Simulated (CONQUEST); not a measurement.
SnSe, a slab with vacuum:

```
Sn Se
1.0
     4.28533    0.00000    0.00000
     0.00000    4.28533    0.00000
     0.00000    0.00000   10.99069
Sn Se
2 2
Direct
  0.50000 0.00000 0.37223
  0.00000 0.50000 0.62777
  0.50000 0.00000 0.61604
  0.00000 0.50000 0.38396
```

| Quantity | Value |
| --- | --- |
| Program | CONQUEST 1.3 |
| Task | single point |
| Functional | PBEsol |
| Potentials or basis | PseudoDojo NC PBEsol, DZP, grid cutoff 120 Ha |
| k mesh | 6 × 6 × 3 |
| Occupations | fermi-dirac, width 0.05 eV |
| Spin | no spin polarisation |

On this cell: largest force 0.215 eV/Å; band gap on the k mesh 1.55 eV, direct.

The same run follows on a disturbed copy (atoms moved at random, drawn with an rms of 0.05 Å):

```
Sn Se
1.0
     4.28533    0.00000    0.00000
     0.00000    4.28533    0.00000
     0.00000    0.00000   10.99069
Sn Se
2 2
Cartesian
  2.2281 4.2582 4.0496
  0.0251 2.1322 6.8574
  2.1089 4.2793 6.7981
  4.2728 2.1971 4.2327
```

Task: What does the disturbed cell give?

Result: The energy moves by +6.9 meV/atom; largest force 0.667 eV/Å; band gap on the k mesh 1.53 eV, direct.

Forces in eV/Å, atoms in the order of the input:
```
Sn  -0.038  0.052  0.329
Sn   0.010 -0.028  0.547
Se  -0.013  0.083 -0.207
Se  -0.013 -0.110 -0.658
```

Stress tensor (GPa, compression positive):
```
-0.43 -0.08  0.08
-0.08 -0.48  0.12
 0.08  0.12  0.67
```

The forces don't sum to zero, so they hold noise of the program's grid.

Caveats: spin-orbit coupling is left out, which moves the levels of the heavy elements; the basis of atomic orbitals isn't converged, which shifts pressures, moduli and gaps.

A k mesh can miss the band edges.

Cost: of two timed runs behind this (PBEsol single point), the shorter needed 47 s of wall time and the longer 65 s, on one thread of AMD EPYC 7R43 (Zen 3). Launch command: `OMP_NUM_THREADS=1 Conquest`. The hosts were shared with other jobs.
